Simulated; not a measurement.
Light or heavy electrons for an n-channel?

Plane-wave DFT, PBEsol, scalar-relativistic PAW potentials, cutoff 420 eV, no spin-orbit coupling; no spin polarisation. Relaxed crystals whose conduction band edge is a single valley at Γ; masses by central differences along the Cartesian axes of the standard setting. A star marks a structure that wasn't matched here to a measured phase, so it may never have been made and needn't be stable; unstarred phases aren't always the most stable ones.

| crystal | gap (eV) | gap kind | m_x | m_y | m_z (mₑ) |
| --- | --- | --- | --- | --- | --- |
| ZnSe (F-43m) | 1.24 | direct | 0.0923 | 0.0923 | 0.0923 |
| Zn₃InGaO₆ (R3m)* | 1.00 | direct | 0.181 | 0.181 | 0.174 |
| Na₂S (Fm-3m) | 2.43 | direct | 0.28 | 0.28 | 0.28 |
| InGa₂N₃ (Cmc2_1)* | 1.00 | direct | 0.111 | 0.11 | 0.106 |

Take a film 3 nm thick, normal along z, current along x, at 300 K. Work out the injection velocity, the density-of-states capacitance and the confinement shift.

For a non-degenerate gas v_T = √(2k_BT/πm_x) = 5.38×10⁶ cm/s ÷ √(m_x/mₑ); one valley with both spins has C_Q = e²√(m_x m_y)/πħ² = 66.9 μF/cm² × √(m_x m_y)/mₑ; hard walls lift the first subband by ħ²π²/(2m_z t²) = 376 meV nm² ÷ (t² m_z/mₑ).
```csv
crystal,v_T (10⁷ cm/s),C_Q (μF/cm²),shift (meV)
ZnSe (F-43m),1.77,6.2,453
Zn₃InGaO₆ (R3m)*,1.26,12.1,240
Na₂S (Fm-3m),1.02,18.7,149
InGa₂N₃ (Cmc2_1)*,1.61,7.4,394
```

With a gate oxide of 1 nm equivalent thickness (3.45 μF/cm²), which gives the most current per gate overdrive in the ballistic limit?

The gate capacitance is the series value C_G = 1/(1/C_ox + 1/C_Q), and the current goes as C_G v_T: ZnSe (F-43m) 1.00, InGa₂N₃ (Cmc2_1)* 0.97, Zn₃InGaO₆ (R3m)* 0.87, Na₂S (Fm-3m) 0.76 (relative). For an isotropic mass C_G v_T peaks where C_Q = C_ox, at about 0.05 mₑ. This measure doesn't part those within 10 % of the top value: ZnSe (F-43m), InGa₂N₃ (Cmc2_1)*. C_Q is the degenerate value and v_T the non-degenerate one; at high drain bias only forward-going states fill, which halves C_Q, while degeneracy raises the velocity, so values within about 10 % of each other aren't ranked. Scattering and the charge centroid are left out, and so are side valleys, which confinement lifts less and can make the lowest. Compounds of alkali metals are ruled out in practice, since their ions drift in the gate field. Where the shift is over a third of the gap (ZnSe (F-43m), InGa₂N₃ (Cmc2_1)*) the band isn't parabolic that far up, so the true shift is smaller and the mass larger. Semilocal functionals give gaps too small and so, as a rule, masses too light.

Cost: about 24 core-minutes for the runs cited, on Arm Neoverse V2, Intel Xeon Platinum 8259CL (Skylake/Cascade Lake), Intel Xeon Platinum 8375C (Ice Lake) (shared hosts).